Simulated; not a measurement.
Write the native input for the program that does the following.

```yaml
Task: single point
Functional: PBE
Potentials_or_basis: built-in PAW
Cutoff: "420 eV (not typed: the program's choice for these potentials)"
k_mesh: 9 × 9 × 9
Occupations: fermi-dirac, width 0.05 eV
Spin: no spin polarisation
```

CaSi2Pd2:

```
Pd Ca Si
1.0
    -2.09925    2.09925    4.93849
     2.09925   -2.09925    4.93849
     2.09925    2.09925   -4.93849
Pd Ca Si
2 1 2
Cartesian
  0.0000 2.0993 2.4692
  2.0993 0.0000 2.4692
  0.0000 0.0000 0.0000
  0.0000 0.0000 6.1356
  0.0000 0.0000 3.7414
```

The cell comes from a database or a generator and needn't be the stable form of this composition.

One way to write it, as run:

input.yaml

```yaml
crystal:
  lattice:
    - [-2.0992535536, 2.0992535536, 4.938489343]
    - [2.0992535536, -2.0992535536, 4.938489343]
    - [2.0992535536, 2.0992535536, -4.938489343]
  atoms:
    - { symbol: Pd, position: [0.75, 0.25, 0.5] }
    - { symbol: Pd, position: [0.25, 0.75, 0.5] }
    - { symbol: Ca, position: [0.0, 0.0, 0.0] }
    - { symbol: Si, position: [0.62119708, 0.62119708, 0.0] }
    - { symbol: Si, position: [0.37880292, 0.37880292, 0.0] }
hamiltonian:
  xc: pbe
  pseudopotentials: { kind: paw }
kpoints:
  mp_grid: { grid: [9, 9, 9] }
scf:
  occupations: { method: fermi_dirac, width: 0.05 }
output:
  forces: true
  stress: true
  eigenvalues: true
  write_density: true
  write_potential: true
  elf: true
  volumetric_format: npy
```

Potentials or basis: built-in PAW.

The run is started by

```bash
$ dft run input.yaml --threads 2 --pin off --max-ram 5120MiB --backend cpu --events-out ev --progress --plain --runs-dir out
```

It gave:

| Quantity | Value |
| --- | --- |
| Pressure | 1.9 GPa |
| Largest force | 0.150 eV/Å |
| Band gap on the k mesh | none (metal or under the smearing width) |

Wall time 7.3 s on 2 threads of Arm Neoverse V2 (shared host), peak memory 0.47 GiB.
